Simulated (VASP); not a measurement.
A calculation with VASP 6.6.1 of HgF (native input, structure from a POSCAR):

Contents of INCAR:

```
SYSTEM = HgF
PREC = Accurate
ENCUT = 520
EDIFF = 1E-6
ISMEAR = 0
SIGMA = 0.02
LREAL = .FALSE.
LASPH = .TRUE.
NELM = 80
ALGO = Fast
ISIF = 2
LWAVE = .FALSE.
LCHARG = .FALSE.
GGA = PE
NBANDS = 27
```

Contents of KPOINTS:

```
Automatic mesh
0
G
  10 10 10
  0 0 0
```

POSCAR

```
HgF
1.0
   -1.8300000000      1.8300000000      5.4500000000
    1.8300000000     -1.8300000000      5.4500000000
    1.8300000000      1.8300000000     -5.4500000000
Hg F
2 2
Cartesian
    0.0000000000      0.0000000000      9.6901000000
    0.0000000000      0.0000000000      1.2099000000
    0.0000000000      0.0000000000      7.3793000000
    0.0000000000      0.0000000000      3.5207000000
```

Potentials or basis: VASP PAW PBE potentials, release 54 (Hg, F).

Launch:

```console
$ cat potpaw_PBE.54/Hg/POTCAR potpaw_PBE.54/F/POTCAR > POTCAR
$ mpirun -np 1 vasp_std > vasp.out
```

Problem. Write the same calculation in another form: ASE script, structure from a POSCAR.

Solution. As run:

File run.py:

```python
from ase.calculators.vasp import Vasp
from ase.dft.bandgap import bandgap
from ase.io import read

atoms = read('POSCAR')
calc = Vasp(
    directory='calc',
    xc='pbe',
    pp='PBE',
    setups='recommended',
    pp_version='54',
    prec='Accurate',
    encut=520,
    ediff=1e-07,
    ismear=0,
    sigma=0.02,
    lreal=False,
    lasph=True,
    nelm=60,
    algo='Fast',
    isif=2,
    lwave=False,
    lcharg=False,
    kpts=[10, 10, 10],
    gamma=True,
)
atoms.calc = calc

print('energy (eV):', atoms.get_potential_energy())
print('free energy (eV):', atoms.get_potential_energy(force_consistent=True))
print('forces (eV/A):')
print(atoms.get_forces())
print('stress (eV/A^3, Voigt):', atoms.get_stress())
print('Fermi level (eV):', calc.get_fermi_level())
gap, top, bottom = bandgap(calc)
print('band gap (eV):', gap, 'from (spin, k, band)', top, 'to', bottom)
```

File POSCAR:

```
HgF
1.0
   -1.8300000000      1.8300000000      5.4500000000
    1.8300000000     -1.8300000000      5.4500000000
    1.8300000000      1.8300000000     -5.4500000000
Hg F
2 2
Direct
    0.8890000000      0.8890000000      0.0000000000
    0.1110000000      0.1110000000      0.0000000000
    0.6770000000      0.6770000000      0.0000000000
    0.3230000000      0.3230000000      0.0000000000
```

Potentials or basis: VASP PAW PBE potentials, release 54 (Hg, F).

Launch:

```sh
$ python run.py
```

Both were run:

|  | native input, structure from a POSCAR | ASE script, structure from a POSCAR |
| --- | --- | --- |
| Pressure | 4.5 GPa | 4.6 GPa |
| Largest force | 2.742 eV/Å | 2.741 eV/Å |
| Band gap on the k mesh | 1.35 eV, indirect (least direct gap 2.20 eV) | 1.35 eV, indirect (least direct gap 2.20 eV) |

Keys that steer only the numerical path or the files written may differ.

Caveat: spin-orbit coupling is left out, which moves the levels of the heavy elements; forces of over 1 eV/Å show positions far from the minimum, so gaps and moduli don't describe the material at rest.

Run times: of two timed runs behind this (PBE single point; inputs of 4 atoms), the shorter took 6.6 min of wall time and the longer 7 min, on one MPI rank of Intel Xeon Platinum 8559C (Emerald Rapids). The hosts were shared with other jobs, which can slow a run.
